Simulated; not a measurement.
Input and command of a calculation (plane waves; scalar-relativistic PAW potentials unless the input names others):

```yaml
crystal:
  lattice:
    - [-0.008928144, 2.9384443935, 3.0314458935]
    - [3.0088775295, -0.07936128, 3.1018790295]
    - [2.9295162495, 2.9295162495, 0.0]
  atom:
    - { symbol: Ba, position: [-0.0366391787, -0.0107726726, 0.0237059257] }
    - { symbol: F, position: [0.2563713516, 0.2289860831, 0.2573212826] }
    - { symbol: F, position: [0.780267827, 0.7817865895, 0.7189727917] }
basis:
  ecutwfc: 420
kpoints:
  mp_grid: { grid: [6, 6, 6] }
hamiltonian:
  xc: pbesol
scf:
  occupations: { method: gaussian, width: 0.02 }
  max_iter: 80
output:
  forces: true
  eigenvalues: true
  stress: true
```

```bash
dft run input.yaml --threads 1 --pin off --max-ram 1331MiB --backend cpu --events-out ev --progress --plain --runs-dir out
```

Task: Will this input run?

Result: The program refuses it, because of a misspelt key (the key crystal.atoms typed as atom). With the key spelt rightly it is accepted.

Abridged log:
```
Error: YAML parse error: error: line 6 column 3: unknown field `atom`, expected one of checkpoint, saddle_side, structure_sha256, lattice, periodic, space_group, setting, atoms, reduce_to_primitive, conventional_axes, supercell, defects, symmetry, host
 --> <input>:6:3
  |
4 |     - [3.0088775295, -0.07936128, 3.1018790295]
5 |     - [2.9295162495, 2.9295162495, 0.0]
6 |   atom:
  |   ^ unknown field `atom`, expected one of checkpoint, saddle_side, structure_sha256, lattice, periodic, space_group, setting, atoms, reduce_to_primitive, conventional_axes, supercell, defects, symmetry, host
7 |     - { symbol: Ba, position: [-0.0366391787, -0.0107726726, 0.0237…
8 |     - { symbol: F, position: [0.2563713516, 0.2289860831, 0.2573212…
  |
```